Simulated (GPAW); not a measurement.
# MgSc (Pm-3m) in GPAW: reference runs

Reference runs on MgSc: the cell as given and a disturbed copy.

Program: GPAW 26.7.0. These are calculated values, not measurements. Logs are shortened: lines on timing, memory, paths and dates and some standing lists are left out, and cuts for length are marked. The log counts tension as positive stress, the text compression.

## (1) Starting point

Symmetry: Pm-3m, No. 221, cubic system. Conventional cell: a = 3.596 Å, b = 3.596 Å, c = 3.596 Å, α = 90.00°, β = 90.00°, γ = 90.00°. Sc (site symmetry m-3m) has 8 Mg at 3.11 Å as nearest neighbours. Mg (site symmetry m-3m) is surrounded by 8 Sc at 3.11 Å.

The cell comes from a database or a generator and needn't be the stable form of this composition.

## (2) Single point, PBE

run.py

```python
from ase import Atoms
from ase.dft.bandgap import bandgap
from ase.io import write
from ase.units import Bohr, GPa
from gpaw import GPAW, PW
from gpaw.elf import elf_from_dft_calculation

atoms = Atoms(['Sc', 'Mg'],
              cell=[[3.59645124, 0.0, 0.0],
                    [0.0, 3.59645124, 0.0],
                    [0.0, 0.0, 3.59645124]],
              scaled_positions=[[0.5, 0.5, 0.5],
                                [0.0, 0.0, 0.0]],
              pbc=True)

calc = GPAW(mode=PW(800),
            xc='PBE',
            kpts={'size': (7, 7, 7), 'gamma': True},
            occupations={'name': 'fermi-dirac', 'width': 0.05},
            nbands=21,
            convergence={'density': 1e-05, 'energy': 1e-05},
            maxiter=150,
            txt='gpaw.txt')
atoms.calc = calc
energy = atoms.get_potential_energy()
forces = atoms.get_forces()
stress = atoms.get_stress()
calc.write('gs.gpw')
write('result.traj', atoms)
print(f'Energy: {energy:.6f} eV')
print('Forces (eV/A):')
print(forces.round(4))
print('Stress (GPa):', (stress / GPa).round(3))
print('Fermi level:', round(calc.get_fermi_level(), 4), 'eV')
print(f'Gap: {bandgap(calc)[0]:.4f} eV, direct: {bandgap(calc, direct=True)[0]:.4f} eV')

# fields on the real-space grid
write('density.cube', atoms, data=calc.get_pseudo_density() * Bohr**3)
write('potential.cube', atoms, data=calc.get_electrostatic_potential())
write('elf.cube', atoms, data=elf_from_dft_calculation(calc).data)
```

Potentials or basis: GPAW PAW data sets (gpaw-data 1.2.1), pw.

On the command line:

```console
OMP_NUM_THREADS=1 python run.py
```

gpaw.txt:

```text
__  _  _
 | _ |_)|_||  |
 |__||  | ||/\| - 26.7.0

Input parameters:
  mode=PW(ecut=800.0),
  convergence={'density': 1e-05, 'energy': 1e-05},
  kpts=MonkhorstPack(size=(7, 7, 7), gamma=True),
  maxiter=150,
  nbands=21,
  occupations=Occupations(name='fermi-dirac', width=0.05),
  xc=XC(name='PBE')

Diagonalizing LCAO Hamiltonian
Converting LCAO to pw mode
   .--------.
  /|        |
 * |        |
 | |  Sc    |
 | .--------.
 |/        /
 Mg-------*

Atoms  # Å, Bohr magnetons
|   | symbol |        x |        y |        z |    initial magnetic moments |
|---|--------|----------|----------|----------|-----------------------------|
| 0 |     Sc | 1.798226 | 1.798226 | 1.798226 | ( 0.0000,  0.0000,  0.0000) |
| 1 |     Mg | 0.000000 | 0.000000 | 0.000000 | ( 0.0000,  0.0000,  0.0000) |

Unit cell  # Å
| periodic |        x |        y |        z |  lengths |    angles |
|----------|----------|----------|----------|----------|-----------|
|      yes | 3.596451 | 0.000000 | 0.000000 | 3.596451 | 90.000000 |
|      yes | 0.000000 | 3.596451 | 0.000000 | 3.596451 | 90.000000 |
|      yes | 0.000000 | 0.000000 | 3.596451 | 3.596451 | 90.000000 |

Number of symmetries: 48
Symmetry operations  # r_c * U_cc + t_c -> r_c
|    | kind |            matrix            |
|----|------|------------------------------|
|  0 |  E   |  1, 0, 0,  0, 1, 0,  0, 0, 1 |
|  1 |  σ   |  1, 0, 0,  0, 1, 0,  0, 0,-1 |
|  2 |  σ   |  1, 0, 0,  0, 0, 1,  0, 1, 0 |
|  3 |  C4  |  1, 0, 0,  0, 0, 1,  0,-1, 0 |
|  4 |  C4  |  1, 0, 0,  0, 0,-1,  0, 1, 0 |
|  5 |  σ   |  1, 0, 0,  0, 0,-1,  0,-1, 0 |
|  6 |  σ   |  1, 0, 0,  0,-1, 0,  0, 0, 1 |
|  7 |  C2  |  1, 0, 0,  0,-1, 0,  0, 0,-1 |
|  8 |  σ   |  0, 1, 0,  1, 0, 0,  0, 0, 1 |
|  9 |  C2  |  0, 1, 0,  1, 0, 0,  0, 0,-1 |
| 10 |  C3  |  0, 1, 0,  0, 0, 1,  1, 0, 0 |
| 11 |  S6  |  0, 1, 0,  0, 0, 1, -1, 0, 0 |
| 12 |  S6  |  0, 1, 0,  0, 0,-1,  1, 0, 0 |
| 13 |  C3  |  0, 1, 0,  0, 0,-1, -1, 0, 0 |
| 14 |  C4  |  0, 1, 0, -1, 0, 0,  0, 0, 1 |
| 15 |  S4  |  0, 1, 0, -1, 0, 0,  0, 0,-1 |
| 16 |  C3  |  0, 0, 1,  1, 0, 0,  0, 1, 0 |
| 17 |  S6  |  0, 0, 1,  1, 0, 0,  0,-1, 0 |
| 18 |  σ   |  0, 0, 1,  0, 1, 0,  1, 0, 0 |
| 19 |  C4  |  0, 0, 1,  0, 1, 0, -1, 0, 0 |
| 20 |  C2  |  0, 0, 1,  0,-1, 0,  1, 0, 0 |
| 21 |  S4  |  0, 0, 1,  0,-1, 0, -1, 0, 0 |
| 22 |  S6  |  0, 0, 1, -1, 0, 0,  0, 1, 0 |
| 23 |  C3  |  0, 0, 1, -1, 0, 0,  0,-1, 0 |
| 24 |  S6  |  0, 0,-1,  1, 0, 0,  0, 1, 0 |
| 25 |  C3  |  0, 0,-1,  1, 0, 0,  0,-1, 0 |
| 26 |  C4  |  0, 0,-1,  0, 1, 0,  1, 0, 0 |
| 27 |  σ   |  0, 0,-1,  0, 1, 0, -1, 0, 0 |
| 28 |  S4  |  0, 0,-1,  0,-1, 0,  1, 0, 0 |
| 29 |  C2  |  0, 0,-1,  0,-1, 0, -1, 0, 0 |
| 30 |  C3  |  0, 0,-1, -1, 0, 0,  0, 1, 0 |
| 31 |  S6  |  0, 0,-1, -1, 0, 0,  0,-1, 0 |
| 32 |  C4  |  0,-1, 0,  1, 0, 0,  0, 0, 1 |
| 33 |  S4  |  0,-1, 0,  1, 0, 0,  0, 0,-1 |
| 34 |  S6  |  0,-1, 0,  0, 0, 1,  1, 0, 0 |
| 35 |  C3  |  0,-1, 0,  0, 0, 1, -1, 0, 0 |
| 36 |  C3  |  0,-1, 0,  0, 0,-1,  1, 0, 0 |
| 37 |  S6  |  0,-1, 0,  0, 0,-1, -1, 0, 0 |
| 38 |  σ   |  0,-1, 0, -1, 0, 0,  0, 0, 1 |
| 39 |  C2  |  0,-1, 0, -1, 0, 0,  0, 0,-1 |
| 40 |  σ   | -1, 0, 0,  0, 1, 0,  0, 0, 1 |
| 41 |  C2  | -1, 0, 0,  0, 1, 0,  0, 0,-1 |
| 42 |  C2  | -1, 0, 0,  0, 0, 1,  0, 1, 0 |
| 43 |  S4  | -1, 0, 0,  0, 0, 1,  0,-1, 0 |
| 44 |  S4  | -1, 0, 0,  0, 0,-1,  0, 1, 0 |
| 45 |  C2  | -1, 0, 0,  0, 0,-1,  0,-1, 0 |
| 46 |  C2  | -1, 0, 0,  0,-1, 0,  0, 0, 1 |
| 47 |  i   | -1, 0, 0,  0,-1, 0,  0, 0,-1 |

BZ-sampling:
  Number of BZ points: 343
  Number of IBZ points: 20
[... 62 lines left out ...]
    |   3p |  6.000 |     -33.625 |    1.281 |
    |   4p |  0.000 |      -1.467 |    1.281 |
    |   3d |  1.000 |      -3.233 |    1.196 |
    |    d |        |      23.979 |    1.196 |

    Using partial waves for Sc as LCAO basis

  Mg:
    name:    Magnesium
    Z:       12.0
    valence: 10
    core:    2
    charge:  0.0  # [|e|]
    compensation charges:
      type: gauss
      rc: 0.33  # [Å]
      lmax: 2
    cutoffs:
      filter: 1.86  # [Å]
      core: 0.54  # [Å]
    projectors
    | kind |    occ | energy [eV] | rcut [Å] |
    |------|--------|-------------|----------|
    |   2s |  2.000 |     -79.840 |    1.090 |
    |   3s |  2.000 |      -4.705 |    1.090 |
    |   2p |  6.000 |     -46.613 |    1.085 |
    |   3p |  0.000 |      -1.330 |    1.085 |
    |    d |        |       0.000 |    1.037 |

    Using partial waves for Mg as LCAO basis

Reference energy: -26238.528009  # eV

eigensolver:
  PPCG
  Converge bands: occupied
  niter=2

density mixing:
  MSR1-Mixer
  Pratt-step length: 0.05
  Maximum mixing coefficient: 0.75
  Old densities: 10
  SVD Regularization: 0.005
  Good broyden scale: 1.0
  Trust region scale: 1.0
  Backstep threshold: 4.0
  History deletion threshold: 6.0
  Fourier metric: weight=20.0, sigma=0.015

occupation numbers:
  Fermi-Dirac:
    width: 0.0500  # eV

poisson solver:
  ecut: 6400.0  # eV

xc functional:
  name: PBE with 2 nearest neighbor stencil

convergence criteria:
- Maximum integral of absolute [dens]ity change: 1e-05 electrons / valence electron
- Maximum [total energy] change in last 3 cyles: 1e-05 eV / valence electron
- Maximum integral of absolute [eigenst]ate change: 4e-08 eV^2 / valence electron
maximum number of iterations: 150

SCF iterations
|iter     | |      energy | eigst |  dens |
|---------|-|-------------|-------|-------|
|iter:   1| |   -6.449753 | +0.32 |       |
|iter:   2| |   -6.437360 | -1.02 | -1.45 |
|iter:   3| |   -6.374908 | -1.73 | -1.49 |
|iter:   4| |   -6.376732 | -2.94 | -1.98 |
|iter:   5| |   -6.377234 | -3.39 | -2.30 |
|iter:   6| |   -6.377193 | -4.90 | -3.24 |
|iter:   7| |   -6.377196c| -6.34 | -3.97 |
|iter:   8| |   -6.377196c| -7.53c| -4.71 |
|iter:   9| |   -6.377196c| -7.86c| -5.25c|

Converged in 9 steps
Energy contributions relative to reference atoms: (reference = -26238.528009)

Energy contributions:
  Kinetic:          -1.967344
  Coulomb:           3.389402
  Zero:              0.138035
  External:          0.000000
  Xc:               -7.928411
  Entropy:          -0.017756
  Spinorbit:         0.000000
  ----------------------------
  Free energy:      -6.386074
  Extrapolated:     -6.377196

dipole moment: (-5.183341, -5.183341, -5.183341)  # |e|*Ang

Fermi level: 4.666
Eigenvalues  # (at kpt = [0.000, 0.000, 0.000])
| band index |      eig [eV] | occ [0-2] |
|------------|---------------|-----------|
|          0 |       -70.495 |     2.000 |
|        ... |               |           |
|          3 |       -37.271 |     2.000 |
|          4 |       -37.271 |     2.000 |
|          5 |       -23.763 |     2.000 |
|          6 |       -23.763 |     2.000 |
|          7 |       -23.763 |     2.000 |
|          8 |        -1.328 |     2.000 |
[... 8 lines left out ...]
|         17 |        13.045 |     0.000 |
|         18 |        13.045 |     0.000 |
|        ... |               |           |
|         20 |        21.032 |     0.000 |

No gap
No difference between direct/indirect transitions

Forces  # eV/Ang
|        x |        y |        z |
|----------|----------|----------|
| -0.00000 | -0.00000 |  0.00000 |  # Sc   0
| -0.00000 | -0.00000 | -0.00000 |  # Mg   1

Stress tensor  # eV/Ang^3
|        x |        y |        z |
|----------|----------|----------|
| 0.000661 | 0.000000 | 0.000000 |
| 0.000000 | 0.000661 | 0.000000 |
| 0.000000 | 0.000000 | 0.000661 |

# Writing to gs.gpw (mode='')
```

Wall time 35 s (1 thread of AMD EPYC (Zen 3), shared host); peak memory 0.17 GiB.

What came out:

```yaml
Free_energy: -6.3861 eV
Pressure: -0.1 GPa
Band_gap_on_the_k_mesh: none (metal or under the smearing width)
```

## (3) Single point, PBE (atoms moved at random, drawn with an rms of 0.05 Å)

run.py

```python
from ase.dft.bandgap import bandgap
from ase.io import read, write
from ase.units import GPa
from gpaw import GPAW, PW

atoms = read('POSCAR')

calc = GPAW(mode=PW(800),
            xc='PBE',
            kpts={'size': (7, 7, 7), 'gamma': True},
            occupations={'name': 'fermi-dirac', 'width': 0.05},
            nbands=21,
            convergence={'density': 1e-05, 'energy': 1e-05},
            maxiter=150,
            txt='gpaw.txt')
atoms.calc = calc
energy = atoms.get_potential_energy()
forces = atoms.get_forces()
stress = atoms.get_stress()
calc.write('gs.gpw')
write('result.traj', atoms)
print(f'Energy: {energy:.6f} eV')
print('Forces (eV/A):')
print(forces.round(4))
print('Stress (GPa):', (stress / GPa).round(3))
print('Fermi level:', round(calc.get_fermi_level(), 4), 'eV')
print(f'Gap: {bandgap(calc)[0]:.4f} eV, direct: {bandgap(calc, direct=True)[0]:.4f} eV')
```

POSCAR

```
MgSc
1.0
    3.5964512400      0.0000000000      0.0000000000
    0.0000000000      3.5964512400      0.0000000000
    0.0000000000      0.0000000000      3.5964512400
Sc Mg
1 1
Direct
    0.5061430000      0.4888520000      0.5067780000
    0.0035080000      0.0058610000     -0.0033090000
```

Potentials or basis: GPAW PAW data sets (gpaw-data 1.2.1), pw.

On the command line:

```console
OMP_NUM_THREADS=1 python run.py
```

Wall time 4.4 min (1 thread of AMD EPYC (Zen 3), shared host); peak memory 0.36 GiB.

The run converged. Its results:

```yaml
Free_energy: -6.3761 eV
Pressure: 0.0 GPa
Largest_force: 0.277 eV/Å
Band_gap_on_the_k_mesh: none (metal or under the smearing width)
```

Forces in eV/Å, atoms in the order of the input:
```
Sc  -0.037  0.236 -0.140
Mg   0.037 -0.236  0.140
```

Stress tensor (GPa, compression positive):
```
-0.01 -0.02  0.01
-0.02 -0.07 -0.07
 0.01 -0.07 -0.03
```

Levels at points of the mesh, in eV from the Fermi level:
| k point | band 6 | band 7 | band 8 | band 9 | band 10 | band 11 | band 12 | band 13 | band 14 | band 15 |
| --- | --- | --- | --- | --- | --- | --- | --- | --- | --- | --- |
| (0.00, 0.00, 0.00) | -28.43 | -28.43 | -28.43 | -5.99 | -0.14 | -0.14 | 2.36 | 2.36 | 2.36 | 5.14 |
